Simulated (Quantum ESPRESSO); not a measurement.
The system is NaMgF3.

```xyz
5
Lattice="3.9508 0.0000 0.0000 0.0000 3.9508 0.0000 0.0000 0.0000 3.9508" Properties=species:S:1:pos:R:3 pbc="T T T"
Mg    1.9754    1.9754    1.9754
Na    0.0000    0.0000    0.0000
F     0.0000    1.9754    1.9754
F     1.9754    0.0000    1.9754
F     1.9754    1.9754    0.0000
```

The cell comes from a database or a generator and needn't be the stable form of this composition.

| Property | Result |
| --- | --- |
| Program | Quantum ESPRESSO 7.5 |
| Task | single point |
| Functional | PBE |
| Potentials or basis | SSSP 1.3 efficiency PBE |
| Cutoff | 748 eV |
| Density cutoff | 5987 eV |
| k mesh | 7 × 7 × 7 |
| Occupations | fermi-dirac, width 0.05 eV |
| Spin | no spin polarisation |

On this cell: pressure 0.1 GPa; largest force zero by symmetry; band gap on the k mesh 5.96 eV, indirect (least direct gap 6.36 eV).

The same run follows on a disturbed copy (atoms moved at random, drawn with an rms of 0.05 Å):

```
CELL_PARAMETERS angstrom
3.95084 0.00000 0.00000
0.00000 3.95084 0.00000
0.00000 0.00000 3.95084
ATOMIC_POSITIONS crystal
Mg 0.48211 0.50057 0.51662
Na 0.00807 0.00638 0.99563
F 0.99512 0.50027 0.50650
F 0.50639 0.99841 0.49856
F 0.50314 0.50818 0.99693
```

Q: What does the disturbed cell give?

A: The energy moves by +12.0 meV/atom; pressure 0.5 GPa; largest force 1.041 eV/Å; band gap on the k mesh 5.95 eV, indirect (least direct gap 6.35 eV).

Forces on the atoms (eV/Å):
```
Mg   0.652 -0.024 -0.811
Na  -0.108 -0.026  0.052
F   -0.216 -0.052 -0.015
F   -0.176  0.190  0.026
F   -0.151 -0.087  0.748
```

Stress tensor (GPa, compression positive):
```
0.44 0.03 0.11
0.03 0.03 0.01
0.11 0.01 1.00
```

Caveats: an odd mesh through Γ misses points on the zone boundary, where band edges often lie.

Of two timed runs behind this (PBE single point; inputs of 5 atoms), the shorter took 24 s of wall time and the longer 2.6 min, on one thread of Arm Neoverse V1. Launch command of the longer: `OMP_NUM_THREADS=1 pw.x -in pw.in > pw.out`. The hosts were shared with other jobs.
